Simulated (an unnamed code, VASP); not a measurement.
# Two plane-wave programs on CdO (Monteponite)

The input INCAR:

```
SYSTEM = CdO
PREC = Accurate
ENCUT = 520
EDIFF = 1E-6
ISMEAR = 0
SIGMA = 0.05
LREAL = .False.
LASPH = .True.
NELM = 60
ALGO = Normal
ISIF = 2
LWAVE = .False.
LCHARG = .False.
GGA = PS
```

Contents of KPOINTS:

```
regular mesh
0
Gamma
  10 10 10
  0 0 0
```

The input POSCAR:

```
CdO
3.3227
    0.000000000000      0.707105667078      0.707105667078
    0.707105667078      0.000000000000      0.707105667078
    0.707105667078      0.707105667078      0.000000000000
Cd O
1 1
Direct
    0.0000000000      0.0000000000      0.0000000000
    0.5000000000      0.5000000000      0.5000000000
```

The input input.yaml:

```yaml
crystal:
  lattice:
    - [0.0, 2.3495, 2.3495]
    - [2.3495, 0.0, 2.3495]
    - [2.3495, 2.3495, 0.0]
  atoms:
    - { symbol: Cd, position: [0.0, 0.0, 0.0] }
    - { symbol: O, position: [0.5, 0.5, 0.5] }
hamiltonian:
  xc: pbesol
  pseudopotentials: { kind: paw }
kpoints:
  mp_grid: { grid: [10, 10, 10] }
scf:
  occupations: { method: gaussian, width: 0.05 }
output:
  forces: true
  stress: true
  eigenvalues: true
```

Alike in both runs: task single point; functional PBEsol; k mesh 10 × 10 × 10; occupations gaussian, width 0.05 eV; no spin polarisation.

|  | VASP | unnamed code |
| --- | --- | --- |
| version | VASP 6.6.1 | unnamed code |
| potentials or method | VASP PAW PBE potentials, release 64 (Cd, O) | unnamed-code PAW |
| plane-wave cutoff (eV) | 520 | 420 |
| valence electrons in the cell | 18 | 26 |

The unnamed code gave:

| Quantity | Value |
| --- | --- |
| gap on the k mesh at the Fermi level (eV) | none |
| pressure (GPa) | -0.8 |

What did VASP give for the same quantities?

gap on the k mesh at the Fermi level (eV): none; pressure (GPa): 0.7.

A gap of «none» marks a metal or a gap that the smearing closes. The two sets of potentials don't hold the same shells in valence.

Caveats: this crystal is a semiconductor, whose small gap the functional closes, so the metal is an error of the method; the PAW data sets were made with another functional, which shifts forces and pressure a little (VASP); the pressure holds a Pulay correction of +0.5 GPa for the finite cutoff (unnamed code); the PAW data sets come from PBE, with cores solved anew for the run's functional, which leaves a small shift of forces and pressure (unnamed code).

Cost of the runs:

|  | VASP | unnamed code |
| --- | --- | --- |
| wall time | not given | 0.84 s |
| run on | 1 core | 2 threads |
| processor | Intel Xeon Platinum 8488C (Sapphire Rapids) | Arm Neoverse V1 |
| launch command | `mpirun -np 1 vasp_std > vasp.out` | `dft run input.yaml --threads 2 --pin off --max-ram 5632MiB --backend cpu --events-out ev --progress --plain --runs-dir out` |

Each time is that of a single run on a shared host, so it is rough. A time includes anything else that the run computed. The unnamed code was a development build.
